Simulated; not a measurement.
# InP: checking dH/dP = V

Theory: DFT PBE, scalar-relativistic, plane waves, PAW. Settings: 420 eV cutoff, 12×12×6 k-mesh, Gaussian smearing of 0.02 eV, no spin polarisation.

Starting point, cell and atoms relaxed:

```
CELL_PARAMETERS angstrom
4.20628 0.00000 0.00000
-2.10314 3.64274 0.00000
0.00000 0.00000 6.90505
ATOMIC_POSITIONS crystal
In 0.66667 0.33333 0.50017
In 0.33333 0.66667 0.00017
P 0.66667 0.33333 0.87483
P 0.33333 0.66667 0.37483
```

Cell and atoms were relaxed at each target pressure within the start's symmetry (P6_3mc), at zero temperature; other phases can be more stable under pressure. H = E + PV with P the target; E is the free energy at the smearing used, whose derivative the pressure is, per atom and counted from zero pressure.

```csv
P (GPa),V (Å³/atom),E − E0 (meV),H − H0 (meV)
0,26.450,0.0,0.0
3,25.278,10.5,483.8
8,23.799,60.0,1248.3
15,22.298,165.9,2253.5
30,20.138,461.3,4232.1
60,17.492,1185.5,7736.1
```

**Question.** Thermodynamics gives dH/dP = V along a relaxed path. Integrate V over P by the trapezoid rule and compare with the computed enthalpies.

**Answer.** With 1 eV/Å³ = 160.22 GPa, each step adds the mean volume times ΔP / 160.22:
| P (GPa) | ∫V dP (meV) | H − H0 (meV) | difference (meV) |
| --- | --- | --- | --- |
| 3 | 484.3 | 483.8 | 0.5 |
| 8 | 1250.1 | 1248.3 | 1.8 |
| 15 | 2257.1 | 2253.5 | 3.6 |
| 30 | 4243.6 | 4232.1 | 11.6 |
| 60 | 7766.6 | 7736.1 | 30.5 |

V(P) curves upward, so the trapezoid rule runs high; integrating a smooth curve through the same points puts that excess at about 32.3 meV at 60 GPa, against the 30.5 meV found.

**Question.** At 60 GPa, how much of the enthalpy change is stored energy and how much is the PV term?

**Answer.** E rises by 1186 meV/atom and PV is 60 × 17.492 / 160.22 = 6551 meV/atom, so PV makes 85 % of ΔH. So between rival structures at high pressure a small difference in volume can outweigh the difference in energy: 1 % of this volume is worth 65.5 meV/atom at this pressure.

**Question.** What bulk modulus do the lowest pressures give?

**Answer.** From the pressures that the runs reached, -3.01 GPa (28.039 Å³) and 2.99 GPa (25.278 Å³), B = −ΔP/Δln V = 6.00 / 0.1037 = 58 GPa, a mean over that range.

**Question.** The gap is 0.183 eV at -3.01 GPa and 0.754 eV at 2.99 GPa. What pressure coefficient and volume deformation potential follow?

**Answer.** dE_g/dP = 95.1 meV/GPa, and a_V = dE_g/d ln V = −B dE_g/dP = -5.50 eV. A gap that opens under pressure, with a_V of several eV below zero, is what an s-like antibonding conduction edge gives, since compression pushes it up. If the edges move to other points of the zone within the range, this is a mean of two slopes. Gaps are Kohn–Sham gaps over the whole zone.

This wurtzite form isn't the usual stable structure of the compound.

Timing: 13 of the runs behind this (inputs of 4 atoms) needed 36 s to 3 min of wall time each (median 46 s), on one thread of Arm Neoverse N1 or Intel Xeon Platinum 8488C (Sapphire Rapids). For example: PBE cell relaxation, 41 s. Launch command: `dft run input.yaml --threads 1 --pin off --max-ram 2560MiB --backend cpu --events-out ev --progress --plain --runs-dir out`. The hosts were shared with other jobs. The program was a development build.
